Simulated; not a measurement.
System: ErSi₂Ni₂, a cell derived from the structure in space group 139 by a strain and random displacements, 5 atoms in the cell.

Level of theory: r²SCAN, plane waves, PAW datasets (generated soft set 1).

Cutoff 350 eV; k-mesh 3×3×3 Γ-centred; Fermi–Dirac smearing of 0.15 eV; no spin polarisation; no spin–orbit coupling.

```yaml
crystal:
  lattice:
    - [3.98481, 0.01747, 0.00702]
    - [0.01747, 3.96227, -0.00629]
    - [-1.99264, -1.99748, 4.75593]
  atoms:
    - { symbol: Er, position: [0.41547, 0.65120, 0.57876] }
    - { symbol: Ni, position: [0.65363, 0.39466, 0.06398] }
    - { symbol: Ni, position: [0.16048, 0.92761, 0.06523] }
    - { symbol: Si, position: [0.77024, 0.04027, 0.31816] }
    - { symbol: Si, position: [0.04380, 0.29278, 0.83246] }
```
Lattice in Å, positions in fractions of it.

Forces on the other atoms:

```tsv
atom	Fx (eV/Å)	Fy (eV/Å)	Fz (eV/Å)
Er1	-0.129	0.363	-0.273
Ni2	0.121	0.435	0.362
Si4	0.564	-0.538	-0.232
```

What forces (eV/Å) act on Si5 and Ni3, and what is the pressure?

Si5: (-0.217, 0.404, -0.365); Ni3: (-0.339, -0.665, 0.507). The pressure is -1.49 GPa.

The stress includes the program's correction for the finite plane-wave basis.

The k-mesh is coarse, so these values belong to this mesh and can lie far from the converged ones. The cutoff lies below the one recommended for these datasets. The open f shell is treated without spin here, so this is a model state and not the ground state. With an open f shell the self-consistent state may not be the lowest one.
